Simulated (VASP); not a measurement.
Crystal: Cs3Bi2Br9.

```
Cs Bi Br
1.0
     7.97200    0.00000    0.00000
    -3.98600    6.90395    0.00000
     0.00000    0.00000    9.86700
Cs Bi Br
3 2 9
Cartesian
  3.9860 2.3013 6.5803
  0.0000 4.6026 3.2867
  0.0000 0.0000 0.0000
  3.9860 2.3013 1.8925
  0.0000 4.6026 7.9745
  1.9930 3.4520 0.0000
  3.9860 0.0000 0.0000
  -1.9930 3.4520 0.0000
  2.0048 1.1574 3.3489
  5.9672 1.1574 3.3489
  3.9860 4.5891 3.3489
  0.0000 2.3149 6.5181
  -1.9812 5.7465 6.5181
  1.9812 5.7465 6.5181
```

- Program: VASP 6.6.1
- Task: relaxation of cell and atoms
- Functional: LDA
- Potentials or basis: VASP PAW LDA potentials, release 64 (Cs_sv, Bi_d, Br)
- Cutoff: 600 eV
- k mesh: 6 × 6 × 3
- Occupations: gaussian, width 0.03 eV
- Spin: no spin polarisation

At the start: pressure -1.2 GPa; volume 38.79 Å³/atom.

Task: Where does the relaxation end?

Result: Over 13 steps the energy falls by 17.9 meV/atom and the volume is 35.10 Å³/atom (-9.5 %); space group P-3m1 (No. 164, to 0.05 Å).

The path:
```csv
step,energy change (eV),largest force (eV/Å),pressure (GPa),volume (Å³)
1,0.0000,0.2639,-1.21,543.06
2,-0.1185,0.3487,-0.23,520.36
3,-0.1271,0.4380,0.13,513.04
4,-0.1753,0.2261,0.04,507.19
5,-0.1814,0.4172,0.02,504.16
6,-0.2045,0.3478,-0.06,502.64
7,-0.2409,0.1483,-0.27,498.10
8,-0.2421,0.1039,-0.31,497.11
9,-0.2388,0.2331,0.40,485.58
10,-0.2484,0.0440,0.00,491.89
11,-0.2498,0.0059,0.01,491.22
12,-0.2503,0.0349,0.03,490.53
13,-0.2506,0.0083,-0.01,491.37
```

Final structure:
```
Cs Bi Br
1.0
     7.69136    0.00000    0.00000
    -3.84568    6.66091    0.00000
     0.00000    0.00000    9.59122
Cs Bi Br
3 2 9
Direct
  0.66667 0.33333 0.66333
  0.33333 0.66667 0.33667
  0.00000 0.00000 0.00000
  0.66667 0.33333 0.19592
  0.33333 0.66667 0.80408
  0.50000 0.50000 0.00000
  0.50000 0.00000 0.00000
  0.00000 0.50000 0.00000
  0.31958 0.15979 0.34443
  0.84021 0.15979 0.34443
  0.84021 0.68042 0.34443
  0.15979 0.31958 0.65557
  0.15979 0.84021 0.65557
  0.68042 0.84021 0.65557
```

Run time: the LDA cell relaxation behind this (14 atoms in its input) took 41 min of wall time on 4 MPI ranks of Intel Xeon Platinum 8488C (Sapphire Rapids). Command: `mpirun -np 4 vasp_std > vasp.out`. The host was shared, so the time is rough.
